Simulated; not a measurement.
# Structure search for WCl₂

All numbers below come from an electronic-structure code, DFT PBE, scalar-relativistic, plane waves, PAW. All cells share a 420 eV cutoff and Γ-centred k meshes spaced at most about 0.3 Å⁻¹ (about 0.25 or finer for metals, 2π included). Spin is collinear in cells that carry moments; the others ran without spin or lost their moments.

The zero of energy is the elements' standard structures at the same level (Cl₂ as a molecule); no fitted shifts are applied.

All energies are static (0 K, no zero-point motion). Only the structures computed here compete, so a lower one can exist. For metals, differences of a few meV/atom aren't resolved. No dispersion correction is applied, so the spacing and binding between layers, chains or molecules are poorly described (Cmce, P-1 at 24.0 Å³/atom, P-1 at 23.5 Å³/atom, P2_1/m, Immm and others), and this can change margins and order among such cells. Spin–orbit coupling, which can matter for W, is left out. Kohn–Sham gaps at this level usually fall short of measured ones. Another magnetic order may lie lower.

Invented guesses and database cells were relaxed alike, and ends that match in structure, energy and magnetic state were merged. ΔE counts from the first row. Coordination counts Cl atoms around W (those within 1.25 times the shortest such distance or 1.15 times the sum of covalent radii; a plus sign parts nearer from farther groups; the shortest distance is added where it is long for a bond). The ends were matched against large subsets of the Crystallography Open Database and the Materials Project, so a missing match doesn't prove that a structure is unreported.

```tsv
#	reached from	type and space group	atoms	Å³/atom	coordination	ΔE (meV/atom)	gap on mesh (eV)	moments	in databases
1	a Materials Project cell	Cmce (No. 64)	36	29.7	W 5	0	2.85	none	Materials Project
2	a relaxed cell, shaken at random and relaxed again	P-1 (No. 2)	12	24.0	W 5	441	0.49	none	no match
3	a relaxed cell, shaken at random and relaxed again	P-1 (No. 2)	6	23.5	W 5	494	0.00	none	no match
4	a cell proposed by chemical analogy	P2_1/m (No. 11)	6	22.3	W 5	553	0.00	none	no match
5	a cell proposed by chemical analogy, changed on relaxing	Immm (No. 71)	3	23.3	W 4	578	0.00	none	no match
6	MoS2 type (R-3m)	R-3m (No. 166)	3	21.5	W 6	587	0.00	none	no match
7	a cell proposed by chemical analogy	P-3m1 (No. 164)	3	21.6	W 6	587	0.00	none	no match
8	random cell	fluorite, Fm-3m (No. 225)	3	17.4	W 8	1185	0.68	none	no match
9	EuS2 type (P4/nmm), changed on relaxing	P4/mmm (No. 123)	3	20.1	W 2+4	1191	0.00	none	no match
10	Hg2Pt type (P4/mmm)	P4/mmm (No. 123)	3	19.6	W 8	1274	0.00	parallel, 1.0 μB	no match
11	random cell	P6/mmm (No. 191)	3	17.5	W 6	1382	0.00	none	no match
12	random cell	P6/mmm (No. 191)	3	19.5	W 12 from 3.1 Å	2237	0.00	parallel, 2.2 μB	no match
13	random cell	Fd-3m (No. 227)	6	18.1	W 12 from 3.1 Å	2727	0.00	parallel, 0.2 μB	no match
```

The lowest: Space group Cmce (No. 64), orthorhombic, a = 15.880 Å, b = 11.607 Å, c = 11.607 Å. W on a site of symmetry 2 has 5 Cl at 2.39–2.52 Å and 4 W at 2.63 Å; around W on a site of symmetry m lie 5 Cl at 2.50–2.53 Å and 4 W at 2.62–2.63 Å; W on a second site of symmetry m is surrounded by 5 Cl at 2.50–2.53 Å and 4 W at 2.62–2.63 Å; around Cl on a site of symmetry 2 lies 1 W at 2.39 Å; Cl on a site of symmetry 1 has 3 W at 2.50–2.52 Å; 2 more sites not described. Its energy over the elements is −0.778 eV/atom. Whether it is stable depends on the other phases of the system, which aren't compared here. Materials Project cells can be hypothetical, and an observed structure of this formula, if there is one, may be missing.

Space group Cmce (No. 64). a = 15.880 Å, b = 11.607 Å, c = 11.607 Å, α = 90.00°, β = 90.00°, γ = 90.00°
```csv
atom,site,symmetry,x,y,z
W,8d,2..,0.1173,0.0000,0.0000
W,8f,m..,0.5000,0.9287,0.3571
W,8f,m..,0.5000,0.6429,0.0713
Cl,8d,2..,0.2681,0.0000,0.0000
Cl,16g,1,0.1109,0.0690,0.2055
Cl,8f,m..,0.5000,0.8439,0.1561
Cl,16g,1,0.3891,0.2945,0.0690
```

The second: Space group P-1 (No. 2), triclinic, a = 5.773 Å, b = 6.390 Å, c = 8.142 Å, α = 87.6°, β = 86.1°, γ = 74.1°. W on its first site has 5 Cl at 2.39–2.49 Å and 2 W at 2.80–2.92 Å; around W on its second site lie 5 Cl at 2.40–2.52 Å and 3 W at 2.79–2.92 Å; Cl on its first site is surrounded by 2 W at 2.47–2.49 Å; Cl on its second site has 2 W at 2.41–2.42 Å; 2 more sites not described. Counting Cl atoms around W, the first and the second both have W 5. Shaken at random and relaxed again, row 8 came back. Cells without such a test can be saddle points.

```
CELL_PARAMETERS angstrom
5.77295 0.00000 0.00000
1.75498 6.14446 0.00000
0.54814 0.19443 8.12136
ATOMIC_POSITIONS crystal
W 0.28734 0.70794 0.04199
W 0.28173 0.14744 0.04787
W 0.71827 0.85256 0.95213
W 0.71266 0.29206 0.95801
Cl 0.81040 0.55757 0.75190
Cl 0.81917 0.06374 0.72004
Cl 0.18083 0.93626 0.27996
Cl 0.18960 0.44243 0.24810
Cl 0.68591 0.57237 0.16036
Cl 0.66951 0.06704 0.19378
Cl 0.33049 0.93296 0.80622
Cl 0.31409 0.42763 0.83964
```

Some types were kept out of the candidates beforehand, so the set may lack a known form.

The lowest cell is a cluster compound: four W neighbours at 2.62–2.63 Å around each metal atom outline W₆ octahedra, with chlorine capping the faces and further chlorine bound at the corners. This is the bonding pattern known for tungsten dichloride. The d electrons of W(II) just fill the cluster's metal–metal bonding orbitals, one pair per octahedron edge, which accounts for both the 2.85 eV gap and the strong preference for this cell. The extended 5d orbitals make such bonds strong. Because this is also the least dense cell listed, its advantage evidently comes from bonding within the clusters, not from compact packing.

The runner-up keeps fewer and longer W–W contacts and lies 441 meV/atom higher, while the layered cells with six-coordinate W are metallic and higher still. A gap alone doesn't secure low energy, however: fluorite has one at 1185 meV/atom, probably because cubic coordination splits off a filled e-type d band without providing comparable metal–metal bonding.
